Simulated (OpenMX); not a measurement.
HfS2 under changes of volume

One of the cells (23.157 Å³/atom); the others are scaled copies at fixed shape and fractional positions:

```
Hf S
1.0
     3.63966    0.00000    0.00000
    -1.81983    3.15204    0.00000
     0.00000    0.00000    6.05556
Hf S
1 2
Direct
  0.00000 0.00000 0.00000
  0.33333 0.66667 0.23605
  0.66667 0.33333 0.76395
```

The cell is a database's computed one.

| Quantity | Value |
| --- | --- |
| Program | OpenMX 3.8.5 |
| Functional | PBE |
| Potentials or basis | OpenMX 2013 PBE set, Hf7.0-s3p2d2f1, S7.0-s2p2d1f1, fixed grid of 36 × 36 × 72 points |
| k mesh | 9 × 9 × 5 |
| Occupations | fermi-dirac, width 0.05 eV |
| Spin | no spin polarisation |

```csv
volume (Å³/atom),energy over the lowest point (meV/atom),gap on the mesh (eV),largest force (eV/Å)
21.768,51.11,1.14,1.173
22.231,?,?,?
22.694,12.70,1.18,0.597
23.157,3.45,1.20,0.338
23.620,0.00,1.21,0.097
24.084,1.78,1.22,0.128
24.547,8.36,1.23,0.337
```

Problem. What does the run at 22.231 Å³/atom give?

Solution. Energy over the lowest point 28.38 meV/atom; gap on the mesh 1.16 eV; largest force 0.875 eV/Å.

Worked out: A Birch-Murnaghan fit of order 3 (a polynomial in V^(-2/3)) to the other rows has its minimum at 23.69 Å³/atom with B0 = V·E''(V) = 92 GPa and B' = 4.0 at fixed shape and positions, which overstates the stiffness. It gives 28.37 meV/atom at 22.231 Å³/atom, against the run's 28.38. A straight line through the other rows of the gap, of slope 0.744 eV per unit of ln V, gives 1.16 eV, against the run's 1.16.

Energies are extrapolated to zero smearing.

Caveats: spin-orbit coupling is left out, which moves the levels of the heavy elements; an odd mesh through Γ misses points on the zone boundary, where band edges often lie; this functional lacks dispersion, which binds the layers, so the pressure and a relaxed spacing across them are unreliable; the basis of atomic orbitals isn't converged, which shifts pressures, moduli and gaps; forces of over 1 eV/Å show positions far from the minimum, so gaps and moduli don't describe the material at rest (some runs).

Run times: 7 timed runs behind this (PBE single point; inputs of 3 atoms) needed 2.3 to 2.8 min of wall time each (median 2.5 min), on one thread of AMD EPYC 7R43 (Zen 3). Launch command: `openmx HfS2.dat -nt 1 > HfS2.std`. The hosts were shared with other jobs, which can slow a run.
